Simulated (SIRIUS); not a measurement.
## NiO2 under changes of volume

One of the cells (10.348 Å³/atom); the others are scaled copies at fixed shape and fractional positions:

```
CELL_PARAMETERS angstrom
2.43770 -1.40705 0.00000
2.43770 1.40705 0.00000
-1.60732 0.00000 4.52531
ATOMIC_POSITIONS crystal
Ni 0.00000 0.00000 0.00000
O 0.26200 0.26200 0.76900
O 0.73800 0.73800 0.23100
```

- Program: SIRIUS 7.12.0
- Functional: LDA
- Potentials or basis: all-electron FP-LAPW
- Cutoff: 360 eV
- Basis: apw+lo standard
- k mesh: 7 × 7 × 4
- Occupations: fermi-dirac, width 0.05 eV
- Spin: collinear spin, ferromagnetic start
- Starting moments: [1.0, 0.0, 0.0] μB

| volume (Å³/atom) | energy over the lowest point (meV/atom) | gap on the mesh (eV) |
| --- | --- | --- |
| 9.727 | 0.00 | 0.68 |
| 9.934 | 20.85 | 0.66 |
| 10.141 | 46.00 | 0.64 |
| 10.348 | 74.96 | 0.63 |
| 10.555 | 107.45 | 0.61 |
| 10.762 | 142.70 | 0.60 |
| 10.969 | ? | ? |

Task: What does the run at 10.969 Å³/atom give?

Result: Energy over the lowest point 180.55 meV/atom; gap on the mesh 0.58 eV.

Worked out: A Birch-Murnaghan fit of order 3 (a polynomial in V^(-2/3)) to the other rows has no minimum within the range. It gives 180.63 meV/atom at 10.969 Å³/atom, against the run's 180.55. A straight line through the other rows of the gap, of slope -0.792 eV per unit of ln V, extrapolates to 0.58 eV, against the run's 0.58.

Energies are extrapolated to zero smearing.

Caveats: an odd mesh through Γ misses points on the zone boundary, where band edges often lie.

Time and hardware: 7 timed runs behind this (LDA equation of state; inputs of 3 atoms) needed 4 to 18 min of wall time each (median 5.7 min), on 2 threads of Arm Neoverse V1. The hosts were shared with other jobs.
